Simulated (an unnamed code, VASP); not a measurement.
**CdS: VASP beside the unnamed code**

```
Cd S
1.0
     0.00000    2.92605    2.92605
     2.92605    0.00000    2.92605
     2.92605    2.92605    0.00000
Cd S
1 1
Direct
  0.00000 0.00000 0.00000
  0.25000 0.25000 0.25000
```

Alike in both runs: functional PBE; dispersion D3(BJ); k mesh 8 × 8 × 8; occupations gaussian, width 0.02 eV; no spin polarisation.

The unnamed code relaxed the structure, and its values are those at the end. VASP's run is a single point on that final structure, the one shown.

|  | VASP | unnamed code |
| --- | --- | --- |
| version | VASP 6.6.1 | unnamed code |
| potentials or method | VASP PAW PBE potentials, release 64 (Cd, S) | scalar-relativistic, plane waves, PAW |
| plane-wave cutoff (eV) | 520 | 420 |
| valence electrons in the cell | 18 | 26 |

VASP gave:

```
gap on the k mesh at the Fermi level (eV) : 1.13
least direct gap on the mesh (eV)         : 1.13
pressure (GPa)                            : 0.4
```

**Question.** What did the unnamed code give for the same quantities?

**Answer.** gap on the k mesh at the Fermi level (eV): 1.12; least direct gap on the mesh (eV): 1.12; pressure (GPa): 0.0.

The two sets of potentials don't hold the same shells in valence.

PBE gaps usually lie below the measured ones, often by a third to a half.

Time and hardware:

- unnamed code: 13 s of wall time on 1 thread of an Arm Neoverse N1, started by `dft run input.yaml --threads 1 --pin off --max-ram 2560MiB --backend cpu --events-out ev --progress --plain --runs-dir out`.

Each run was timed once on a host shared with other jobs, which can slow it. The unnamed code's time covers its whole relaxation, of 3 steps. The unnamed code was a development build.
